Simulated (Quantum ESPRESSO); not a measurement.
# FeI2 (P-3m1) in Quantum ESPRESSO: band structure with PBEsol

Aim: the band structure of FeI2 with PBEsol.

All numbers are computed with Quantum ESPRESSO 7.5; they aren't measurements. Logs are shortened: lines on timing, memory, paths and dates and some standing lists are left out, and cuts for length are marked.

## 1. The crystal as given

The structure is trigonal, space group P-3m1 (No. 164). Conventional cell: a = 4.040 Å, b = 4.040 Å, c = 6.750 Å, α = 90.00°, β = 90.00°, γ = 120.00°. I (site symmetry 3m) is surrounded by 3 Fe at 2.88 Å. Fe (site symmetry -3m) is surrounded by 6 I at 2.88 Å.

## 2. Band structure, PBEsol, collinear spin, ferromagnetic start

Contents of pw.in:

```
&CONTROL
  calculation = 'scf'
  prefix = 'pwscf'
  outdir = './tmp'
  pseudo_dir = './pseudo'
  tprnfor = .true.
  tstress = .true.
  disk_io = 'low'
/
&SYSTEM
  ibrav = 0
  celldm(1) = 8
  nat = 3
  ntyp = 2
  ecutwfc = 56
  ecutrho = 448
  nbnd = 25
  occupations = 'smearing'
  smearing = 'fd'
  degauss = 0.00367493
  nspin = 2
  starting_magnetization(1) = 0
  starting_magnetization(2) = 0.1875
/
&ELECTRONS
  conv_thr = 6d-10
  electron_maxstep = 120
  mixing_beta = 0.3
/
ATOMIC_SPECIES
I    126.9045 i_pbesol_v1.uspp.F.UPF
Fe    55.8450 fe_pbesol_v1.5.uspp.F.UPF
CELL_PARAMETERS alat
  0.9543116929360   0.0000000000000   0.0000000000000
 -0.4771558464680   0.8264581692137   0.0000000000000
  0.0000000000000   0.0000000000000   1.5944564176530
ATOMIC_POSITIONS crystal
I      0.6666666667    0.3333333333    0.7500000000
I      0.3333333333    0.6666666667    0.2500000000
Fe     0.0000000000    0.0000000000    0.0000000000
K_POINTS automatic
8 8 4 0 0 0
```

Contents of bands.in:

```
&CONTROL
  calculation = 'bands'
  prefix = 'pwscf'
  outdir = './tmp'
  pseudo_dir = './pseudo'
  disk_io = 'low'
  verbosity = 'high'
/
&SYSTEM
  ibrav = 0
  celldm(1) = 8
  nat = 3
  ntyp = 2
  ecutwfc = 56
  ecutrho = 448
  nbnd = 25
  occupations = 'smearing'
  smearing = 'fd'
  degauss = 0.00367493
  nspin = 2
  starting_magnetization(1) = 0
  starting_magnetization(2) = 0.1875
/
&ELECTRONS
  conv_thr = 1d-08
  electron_maxstep = 120
  mixing_beta = 0.3
  diago_full_acc = .true.
  startingwfc = 'random'
/
ATOMIC_SPECIES
I    126.9045 i_pbesol_v1.uspp.F.UPF
Fe    55.8450 fe_pbesol_v1.5.uspp.F.UPF
CELL_PARAMETERS alat
  0.9543116929360   0.0000000000000   0.0000000000000
 -0.4771558464680   0.8264581692137   0.0000000000000
  0.0000000000000   0.0000000000000   1.5944564176530
ATOMIC_POSITIONS crystal
I      0.6666666667    0.3333333333    0.7500000000
I      0.3333333333    0.6666666667    0.2500000000
Fe     0.0000000000    0.0000000000    0.0000000000
K_POINTS crystal
60
 0.0000000000  0.0000000000  0.0000000000 1
 0.0625000000  0.0000000000  0.0000000000 1
 0.1250000000  0.0000000000  0.0000000000 1
 0.1875000000  0.0000000000  0.0000000000 1
 0.2500000000  0.0000000000  0.0000000000 1
 0.3125000000  0.0000000000  0.0000000000 1
 0.3750000000  0.0000000000  0.0000000000 1
 0.4375000000  0.0000000000  0.0000000000 1
 0.5000000000  0.0000000000  0.0000000000 1
 0.4583333333  0.0833333333  0.0000000000 1
 0.4166666667  0.1666666667  0.0000000000 1
 0.3750000000  0.2500000000  0.0000000000 1
 0.3333333333  0.3333333333  0.0000000000 1
 0.2962962963  0.2962962963  0.0000000000 1
 0.2592592593  0.2592592593  0.0000000000 1
 0.2222222222  0.2222222222  0.0000000000 1
 0.1851851852  0.1851851852  0.0000000000 1
 0.1481481481  0.1481481481  0.0000000000 1
 0.1111111111  0.1111111111  0.0000000000 1
 0.0740740741  0.0740740741  0.0000000000 1
 0.0370370370  0.0370370370  0.0000000000 1
 0.0000000000  0.0000000000  0.0000000000 1
 0.0000000000  0.0000000000  0.1250000000 1
 0.0000000000  0.0000000000  0.2500000000 1
 0.0000000000  0.0000000000  0.3750000000 1
 0.0000000000  0.0000000000  0.5000000000 1
 0.0625000000  0.0000000000  0.5000000000 1
 0.1250000000  0.0000000000  0.5000000000 1
 0.1875000000  0.0000000000  0.5000000000 1
 0.2500000000  0.0000000000  0.5000000000 1
 0.3125000000  0.0000000000  0.5000000000 1
 0.3750000000  0.0000000000  0.5000000000 1
 0.4375000000  0.0000000000  0.5000000000 1
 0.5000000000  0.0000000000  0.5000000000 1
 0.4666666667  0.0666666667  0.5000000000 1
 0.4333333333  0.1333333333  0.5000000000 1
 0.4000000000  0.2000000000  0.5000000000 1
 0.3666666667  0.2666666667  0.5000000000 1
 0.3333333333  0.3333333333  0.5000000000 1
 0.3030303030  0.3030303030  0.5000000000 1
 0.2727272727  0.2727272727  0.5000000000 1
 0.2424242424  0.2424242424  0.5000000000 1
 0.2121212121  0.2121212121  0.5000000000 1
 0.1818181818  0.1818181818  0.5000000000 1
 0.1515151515  0.1515151515  0.5000000000 1
 0.1212121212  0.1212121212  0.5000000000 1
 0.0909090909  0.0909090909  0.5000000000 1
 0.0606060606  0.0606060606  0.5000000000 1
 0.0303030303  0.0303030303  0.5000000000 1
 0.0000000000  0.0000000000  0.5000000000 1
 0.5000000000  0.0000000000  0.5000000000 1
 0.5000000000  0.0000000000  0.3750000000 1
 0.5000000000  0.0000000000  0.2500000000 1
 0.5000000000  0.0000000000  0.1250000000 1
 0.5000000000  0.0000000000  0.0000000000 1
 0.3333333333  0.3333333333  0.0000000000 1
 0.3333333333  0.3333333333  0.1250000000 1
 0.3333333333  0.3333333333  0.2500000000 1
 0.3333333333  0.3333333333  0.3750000000 1
 0.3333333333  0.3333333333  0.5000000000 1
```

Potentials or basis: GBRV 1.5 PBEsol.

On the command line:

```bash
$ OMP_NUM_THREADS=1 mpirun -n 2 pw.x -nk 2 -in pw.in > pw.out
$ OMP_NUM_THREADS=1 mpirun -n 2 pw.x -nk 2 -in bands.in > bands.out
```

pw.out:

```text
This program is part of the open-source Quantum ESPRESSO suite
     for quantum simulation of materials; please cite
[... 6 lines left out ...]
     using ibrav=0 with symmetry is DISCOURAGED, use correct ibrav instead

     K-points division:     npool     =       2
     Subspace diagonalization in iterative solution of the eigenvalue problem:
     a serial algorithm will be used

     G-vector sticks info
     --------------------
     sticks:   dense  smooth     PW     G-vecs:    dense   smooth      PW
     Sum        1801     913    253               103141    36505    5697

     Using Slab Decomposition

     bravais-lattice index     =            0
     lattice parameter (alat)  =       8.0000  a.u.
     unit-cell volume          =     643.8634 (a.u.)^3
     number of atoms/cell      =            3
     number of atomic types    =            2
     number of electrons       =        30.00
     number of Kohn-Sham states=           25
     kinetic-energy cutoff     =      56.0000  Ry
     charge density cutoff     =     448.0000  Ry
     scf convergence threshold =      6.0E-10
     mixing beta               =       0.3000
     number of iterations used =            8  plain     mixing
     Exchange-correlation= SLA  PW   PSX  PSC
                           (   1   4  10   8   0   0   0)

     celldm(1)=   8.000000  celldm(2)=   0.000000  celldm(3)=   0.000000
     celldm(4)=   0.000000  celldm(5)=   0.000000  celldm(6)=   0.000000

     crystal axes: (cart. coord. in units of alat)
               a(1) = (   0.954312   0.000000   0.000000 )
               a(2) = (  -0.477156   0.826458   0.000000 )
               a(3) = (   0.000000   0.000000   1.594456 )

     reciprocal axes: (cart. coord. in units 2 pi/alat)
               b(1) = (  1.047876  0.604991 -0.000000 )
               b(2) = (  0.000000  1.209983  0.000000 )
               b(3) = (  0.000000 -0.000000  0.627173 )

     PseudoPot. # 1 for I  read from file:
     i_pbesol_v1.uspp.F.UPF
     Pseudo is Ultrasoft + core correction, Zval =  7.0
     Generated by new atomic code, or converted to UPF format
     Using radial grid of  893 points,  6 beta functions with:
                l(1) =   0
                l(2) =   0
                l(3) =   1
                l(4) =   1
                l(5) =   2
                l(6) =   2
     Q(r) pseudized with  8 coefficients,  rinner =    1.500   1.500   1.500
                                                       1.500   1.500

     PseudoPot. # 2 for Fe read from file:
     fe_pbesol_v1.5.uspp.F.UPF
     Pseudo is Ultrasoft + core correction, Zval = 16.0
     Generated by new atomic code, or converted to UPF format
     Using radial grid of  861 points,  6 beta functions with:
                l(1) =   0
                l(2) =   0
                l(3) =   1
                l(4) =   1
                l(5) =   2
                l(6) =   2
     Q(r) pseudized with  8 coefficients,  rinner =    1.000   1.000   1.000
                                                       1.000   1.000

     atomic species   valence    mass     pseudopotential
     I                 7.00   126.90450     I ( 1.00)
[... 53 lines left out ...]

     Dense  grid:   103141 G-vectors     FFT dimensions: (  54,  54,  90)

     Smooth grid:    36505 G-vectors     FFT dimensions: (  40,  40,  64)

     Check: negative core charge=   -0.000007
     Generating pointlists ...
     new r_m :   0.2805 (alat units)  2.2442 (a.u.) for type    1
     new r_m :   0.2805 (alat units)  2.2442 (a.u.) for type    2

     Initial potential from superposition of free atoms

     starting charge      28.9998, renormalised to      30.0000
     Starting wfcs are   21 randomized atomic wfcs +    4 random wfcs

     Self-consistent Calculation

     iteration #  1     ecut=    56.00 Ry     beta= 0.30
     Davidson diagonalization with overlap
     ethr =  1.00E-02,  avg # of iterations =  5.7

     total energy              =    -380.10251655 Ry
     estimated scf accuracy    <       0.93450147 Ry
[... 164 lines left out ...]
     iteration # 18     ecut=    56.00 Ry     beta= 0.30
     Davidson diagonalization with overlap
     ethr =  4.59E-12,  avg # of iterations =  2.1

     Magnetic moment per site  (integrated on atomic sphere of radius R)
     atom   1 (R=0.281)  charge=  4.5156  magn=  0.1573
     atom   2 (R=0.281)  charge=  4.5156  magn=  0.1573
     atom   3 (R=0.281)  charge= 14.6758  magn=  3.4837

     End of self-consistent calculation

 ------ SPIN UP ------------

          k = 0.0000 0.0000 0.0000 (  4537 PWs)   bands (ev):

   -83.5414 -49.7336 -49.7022 -49.7022  -7.8625  -7.0606   0.3626   1.7489
     1.7489   2.6263   2.6263   2.6376   4.5113   4.5968   4.5968   5.1588
     5.1588   8.2208   9.5395  11.6669  11.6669  13.1577  14.2786  14.2786
    14.6406
[... 87 lines left out ...]
   -83.5414 -49.7334 -49.7031 -49.7024  -6.9809  -6.8604   0.4039   1.2674
     1.8025   1.8046   2.4782   2.7198   2.7594   2.9839   3.2971   4.6901
     4.9739   7.9407   9.8667  11.0627  11.3635  12.0373  13.6381  15.8148
    16.6806

          k = 0.0000-0.6050-0.3136 (  4580 PWs)   bands (ev):

   -83.5414 -49.7334 -49.7031 -49.7024  -6.9221  -6.9171   0.3677   1.0674
     1.7821   1.7848   2.4819   2.7188   2.8423   3.3391   3.4297   4.7589
     4.7955   7.8903   9.6155  10.5076  11.3321  12.6062  14.3682  14.9932
    15.4247
[... 136 lines left out ...]
   -83.5414 -49.7334 -49.7030 -49.7025  -6.9908  -6.8542   0.6261   1.2978
     1.7791   1.8736   2.2845   2.4972   2.7728   2.9211   3.3027   4.5888
     4.8720   8.4396  10.3277  11.2339  11.2883  11.8914  14.2424  15.1192
    15.3956

 ------ SPIN DOWN ----------

          k = 0.0000 0.0000 0.0000 (  4537 PWs)   bands (ev):

   -79.4805 -45.7596 -45.7596 -45.7453  -7.6942  -6.9054   0.7308   3.5602
     3.5602   4.6784   4.7760   4.7760   5.6164   5.6164   5.8664   7.0149
     7.0149   8.7081   9.7285  12.1051  12.1051  13.6639  14.6924  14.6924
    15.1467
[... 87 lines left out ...]
   -79.4804 -45.7608 -45.7599 -45.7451  -6.8221  -6.6900   0.7613   1.4711
     2.8500   3.3357   3.3929   3.5739   5.4652   5.9933   6.1455   6.9433
     7.0235   8.6105  10.1611  11.3978  11.8131  12.4730  13.9002  16.1206
    16.8216

          k = 0.0000-0.6050-0.3136 (  4580 PWs)   bands (ev):

   -79.4804 -45.7608 -45.7599 -45.7451  -6.7609  -6.7495   0.7282   1.2378
     3.1894   3.3135   3.5231   3.6195   5.4526   5.9931   6.1461   6.8387
     7.1241   8.5732   9.7888  10.7858  11.8996  13.0922  14.6434  15.3848
    15.7110
[... 136 lines left out ...]
   -79.4804 -45.7607 -45.7600 -45.7451  -6.8322  -6.6834   0.9933   1.5322
     2.7633   3.0785   3.1962   3.4418   5.6818   5.9845   6.1243   6.7671
     7.0853   9.0879  10.6642  11.5818  11.6738  12.2649  14.4899  15.3961
    15.7457

     the Fermi energy is     5.8273 ev

!    total energy              =    -380.45823270 Ry
     estimated scf accuracy    <          5.4E-10 Ry
     smearing contrib. (-TS)   =      -0.00203490 Ry
     internal energy E=F+TS    =    -380.45619780 Ry

     The total energy is F=E-TS. E is the sum of the following terms:
     one-electron contribution =    -255.00924811 Ry
     hartree contribution      =     136.51729496 Ry
     xc contribution           =    -124.62416652 Ry
     ewald contribution        =    -137.34007813 Ry

     total magnetization       =     4.00 Bohr mag/cell
     absolute magnetization    =     4.02 Bohr mag/cell

     convergence has been achieved in  18 iterations

     Forces acting on atoms (cartesian axes, Ry/au):

     atom    1 type  1   force =     0.00000000    0.00000000    0.02931249
     atom    2 type  1   force =     0.00000000    0.00000000   -0.02931249
     atom    3 type  2   force =     0.00000000    0.00000000    0.00000000

     Total force =     0.041454     Total SCF correction =     0.000011

     Computing stress (Cartesian axis) and pressure

          total   stress  (Ry/bohr**3)                   (kbar)     P=      -37.25
  -0.00025220   0.00000000   0.00000000          -37.10        0.00        0.00
   0.00000000  -0.00025220   0.00000000            0.00      -37.10        0.00
  -0.00000000  -0.00000000  -0.00025532           -0.00       -0.00      -37.56

=------------------------------------------------------------------------------=
   JOB DONE.
=------------------------------------------------------------------------------=
```

It took 4.1 min on 2 MPI ranks of Arm Neoverse V2, shared host; peak memory 0.66 GiB.

What came out:

* Free energy: -5176.3980 eV
* Pressure: -3.7 GPa
* Largest force: 0.754 eV/Å
* Band gap on the k mesh: none (metal or under the smearing width)
* Net moment: 4.00 μB per cell
* Absolute moment: 4.02 μB per cell
* Site moments: I +0.16; Fe +3.48 μB
* Valence electrons inside the program's atomic spheres: I 4.52; Fe 14.68

Forces in eV/Å, atoms in the order of the input:
```
I    0.000  0.000  0.754
I    0.000  0.000 -0.754
Fe   0.000  0.000  0.000
```

Levels at the corners of the path, in eV from the Fermi level:
Spin up:
```tsv
point	band 13	band 14	band 15	band 16	band 17	band 18	band 19	band 20	band 21	band 22
Γ	-1.32	-1.23	-1.23	-0.67	-0.67	2.39	3.71	5.84	5.84	7.33
M	-3.11	-2.94	-2.65	-1.33	-0.69	2.45	4.11	4.73	5.79	6.78
K	-3.24	-2.59	-2.59	-1.78	-1.78	2.27	6.32	6.32	6.81	7.57
Γ	-1.32	-1.23	-1.23	-0.67	-0.67	2.39	3.71	5.84	5.84	7.33
A	-2.95	-1.38	-1.38	-0.50	-0.50	3.78	3.84	5.61	5.61	6.84
L	-2.99	-2.49	-2.40	-1.07	-1.03	2.06	3.79	4.68	5.50	6.78
H	-3.24	-2.82	-2.82	-0.97	-0.97	3.43	4.45	4.45	5.85	7.41
A	-2.95	-1.38	-1.38	-0.50	-0.50	3.78	3.84	5.61	5.61	6.84
L	-2.99	-2.49	-2.40	-1.07	-1.03	2.06	3.79	4.68	5.50	6.78
M	-3.11	-2.94	-2.65	-1.33	-0.69	2.45	4.11	4.73	5.79	6.78
K	-3.24	-2.59	-2.59	-1.78	-1.78	2.27	6.32	6.32	6.81	7.57
H	-3.24	-2.82	-2.82	-0.97	-0.97	3.43	4.45	4.45	5.85	7.41
```
Spin down:
```tsv
point	band 11	band 12	band 13	band 14	band 15	band 16
Γ	-1.05	-1.05	-0.21	-0.21	0.04	1.19
M	-2.46	-2.31	-0.36	0.17	0.32	1.05
K	-2.88	-2.88	0.17	0.20	0.20	0.80
Γ	-1.05	-1.05	-0.21	-0.21	0.04	1.19
A	-1.20	-1.20	-0.21	-0.21	0.11	1.32
L	-2.30	-2.21	-0.37	0.17	0.32	1.01
H	-2.30	-2.30	0.12	0.12	0.18	1.15
A	-1.20	-1.20	-0.21	-0.21	0.11	1.32
L	-2.30	-2.21	-0.37	0.17	0.32	1.01
M	-2.46	-2.31	-0.36	0.17	0.32	1.05
K	-2.88	-2.88	0.17	0.20	0.20	0.80
H	-2.30	-2.30	0.12	0.12	0.18	1.15
```

Caveat: spin-orbit coupling is left out, which moves the levels of the heavy elements; the cell's inner coordinates are idealised or old, which leaves forces on the atoms; this functional lacks dispersion, which binds the layers, so the pressure and a relaxed spacing across them are unreliable; semilocal functionals often make such compounds metallic where correlation or magnetic order opens a gap, which also shifts bond lengths.

## 3. The reference run

An earlier run on the cell as given: functional PBEsol; potentials or basis GBRV 1.5 PBEsol; cutoff 762 eV; density cutoff 6095 eV; k mesh 8 × 8 × 4; occupations fermi-dirac, width 0.05 eV; collinear spin, ferromagnetic start; starting moments [0.0, 0.0, 3.0] μB.

* Pressure: -3.7 GPa
* Largest force: 0.754 eV/Å
* Band gap on the k mesh: none (metal or under the smearing width)
* Net moment: 4.00 μB per cell
* Absolute moment: 4.02 μB per cell
* Site moments: I +0.16; Fe +3.48 μB
* Valence electrons inside the program's atomic spheres: I 4.52; Fe 14.68
